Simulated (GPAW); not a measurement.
The system is Te.

```
Te
1.0
     2.30590    1.33131    1.69095
    -2.30590    1.33131    1.69095
     0.00000   -2.66263    1.69095
Te
1
Direct
  0.50000 0.50000 0.50000
```

This isn't the form of Te at room conditions, which is trigonal, of chains.

```yaml
Program: GPAW 26.7.0
Task: relaxation of cell and atoms
Functional: LDA
Potentials_or_basis: the program's PAW data sets (release 1.2.1) made for this functional
Cutoff: 600 eV
Basis: pw
k_mesh: 9 × 9 × 9
Occupations: fermi-dirac, width 0.05 eV
Spin: no spin polarisation
```

At the start: pressure -1.6 GPa; volume 31.15 Å³/atom.

Q: How do energy, volume and symmetry change on relaxing?

A: Over 3 steps the energy falls by 4.2 meV/atom and the volume is 30.29 Å³/atom (-2.7 %); space group R-3m (No. 166, to 0.05 Å).

Step by step:
```csv
step,energy change (eV),largest force (eV/Å),pressure (GPa),volume (Å³)
1,0.0000,0.0000,-1.59,31.15
2,-0.0031,0.0000,-0.84,30.74
3,-0.0042,0.0000,0.04,30.29
```

Final structure:
```yaml
crystal:
  lattice:
    - [2.28230, 1.31768, 1.67886]
    - [-2.28230, 1.31768, 1.67886]
    - [0.00000, -2.63537, 1.67886]
  atoms:
    - { symbol: Te, position: [0.50000, 0.50000, 0.50000] }
```

Caveat: the real-space grid changes only in steps as the cell moves.

The LDA cell relaxation behind this took 28 s of wall time on one thread of Arm Neoverse V2. The host was shared, so the time is rough.
